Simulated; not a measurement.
YSi:

```xyz
4
Lattice="2.1433 -5.2838 0.0000 2.1433 5.2838 0.0000 0.0000 0.0000 3.8337" Properties=species:S:1:pos:R:3 pbc="T T T"
Y     2.1433   -3.7977    0.9584
Y     2.1433    3.7977    2.8752
Si    2.1433   -0.7981    0.9584
Si    2.1433    0.7981    2.8752
```

The cell is a database's computed one.

Base run:

| Quantity | Value |
| --- | --- |
| Program | unnamed code |
| Functional | LDA |
| Potentials or basis | built-in PAW |
| Cutoff | 420 eV (not typed: the program's choice for these potentials) |
| k mesh | 5 × 5 × 5 |
| Occupations | fermi-dirac, width 0.05 eV |
| Spin | spin-orbit coupling, no magnetisation |

Its results: band gap on the k mesh none (metal or under the smearing width); pressure -4.8 GPa; largest force 0.108 eV/Å.

Question: The run is repeated on the same cell with these changes: functional from LDA to PBEsol. What comes out?

Answer: Band gap on the k mesh none (metal or under the smearing width); pressure -2.7 GPa; largest force 0.077 eV/Å.

PBEsol binds less tightly than LDA, so the same cell stands under more pressure.

Caveats: the PAW data sets come from PBE, with cores solved anew for the run's functional, which leaves a small shift of forces and pressure.

Wall times with 4 atoms in the input: PBEsol band structure with spin-orbit coupling, 44 s; LDA band structure with spin-orbit coupling, 45 s. They ran on 2 threads of Intel Xeon Platinum 8488C (Sapphire Rapids). This isn't a like-for-like benchmark. The hosts were shared, and the program was a development build.
